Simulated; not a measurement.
## How the functional moves the response of MgSe (Fm-3m) (PBEsol, r²SCAN)

```
CELL_PARAMETERS angstrom
0.00000 2.72550 2.72550
2.72550 0.00000 2.72550
2.72550 2.72550 0.00000
ATOMIC_POSITIONS crystal
Mg 0.00000 0.00000 0.00000
Se 0.50000 0.50000 0.50000
```

This cell (20.25 Å³ an atom) was relaxed by PAW under PBEsol, and each functional gets its own cell relaxed so. Quantity: elastic moduli (Hill averages, relaxed ions; θ_D from sound speeds over directions).

Runs: (1) PBEsol, all-electron LAPW, scalar-relativistic; k mesh 8×8×8, strains of ±0.003, fixed occupations, basis error target 0.5 meV/atom. (2) r²SCAN, all-electron LAPW, scalar-relativistic; k mesh 8×8×8, strains of ±0.003, fixed occupations, basis error target 1 meV/atom.

Under PBEsol: B = 64.6 GPa, G = 44.3 GPa, C11 = 126 GPa, C44 = 43.0 GPa, ν = 0.221, θ_D = 391 K.

Which way does r²SCAN move the volume, and by how much?

a = 5.472 Å, 20.48 Å³ an atom: 1.2 % larger.

What does r²SCAN give for these quantities?

```json
{"quantity": "B", "PBEsol": "64.6 GPa", "r²SCAN": "66.2 GPa", "change": "+3 %"}
{"quantity": "G", "PBEsol": "44.3 GPa", "r²SCAN": "46.6 GPa", "change": "+5 %"}
{"quantity": "C11", "PBEsol": "126 GPa", "r²SCAN": "125 GPa", "change": "-1 %"}
{"quantity": "C44", "PBEsol": "43.0 GPa", "r²SCAN": "48.5 GPa", "change": "+13 %"}
{"quantity": "ν", "PBEsol": "0.221", "r²SCAN": "0.215", "change": "-3 %"}
{"quantity": "θ_D", "PBEsol": "391 K", "r²SCAN": "401 K", "change": "+3 %"}
```

Wall-clock times with 2 atoms in the input: r2SCAN elastic-constant run, 64 s on one thread of Intel Xeon Platinum 8488C (Sapphire Rapids); PBEsol elastic-constant run, 80 s on one thread of Intel Xeon Platinum 8375C (Ice Lake). The times give a sense of scale, and aren't a controlled comparison. The hosts were shared, so the times are rough. The program was a development build.
